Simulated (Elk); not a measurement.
**Where the states of K lie**

```xyz
1
Lattice="4.3104 0.0000 0.0000 0.0000 4.3104 0.0000 0.0000 0.0000 4.3104" Properties=species:S:1:pos:R:3 pbc="T T T"
K     0.0000    0.0000    0.0000
```

Structure from Materials Project entry mp-998881 (possibly hypothetical), not relaxed further.

All numbers below come from Elk 11.2.3 with local patches, DFT, TB-mBJ exchange potential with LDA correlation, all-electron APW+lo, Dirac cores, scalar-relativistic bands.

Numerical set-up: a Γ-centred 8×8×8 k mesh, Fermi–Dirac smearing of 0.0544 eV, R·Kmax = 8 on the mean sphere radius, lmax = 10, no spin polarisation; local orbitals for empty d or f shells were added to the species files; no run of a second program bears this one out, and levels, gaps and moments can depend on Elk's basis and start.

States per eV and cell, averaged over 0.6 eV, from -2.1 to 5.3 eV, with energies (bin centres) from the Fermi level; empty bins are left out. The partial columns, the largest 4 alone, are parts inside the muffin-tin spheres by angular momentum, or the part between the spheres (interstitial), summed over atoms of an element.

```tsv
E (eV)	total	interstitial	K d	K p	K s
-1.9	0.13	0.12	0.00	0.00	0.01
-1.3	0.39	0.36	0.00	0.00	0.02
-0.7	0.59	0.55	0.00	0.01	0.03
-0.1	0.78	0.72	0.01	0.01	0.04
0.5	0.94	0.85	0.04	0.02	0.03
1.0	1.36	1.20	0.10	0.03	0.02
1.6	1.64	1.37	0.19	0.03	0.04
2.2	2.42	1.89	0.46	0.05	0.01
2.8	2.76	1.98	0.72	0.06	0.01
3.3	2.12	1.39	0.67	0.03	0.02
3.9	4.43	2.58	1.77	0.06	0.02
4.5	2.66	1.30	1.34	0.02	0.00
5.1	0.87	0.40	0.47	0.00	0.01
```

Q: Which of the resolved shells contributes most within 0.3 eV of the Fermi level?

A: K s, with 5 % of all states there; K d follows with 2 %.

The Elk run behind this took 25 s of wall time on one thread of Intel Xeon Platinum 8488C (Sapphire Rapids). Launch command: `OMP_NUM_THREADS=1 elk`. The host was shared with other jobs, which can slow a run.
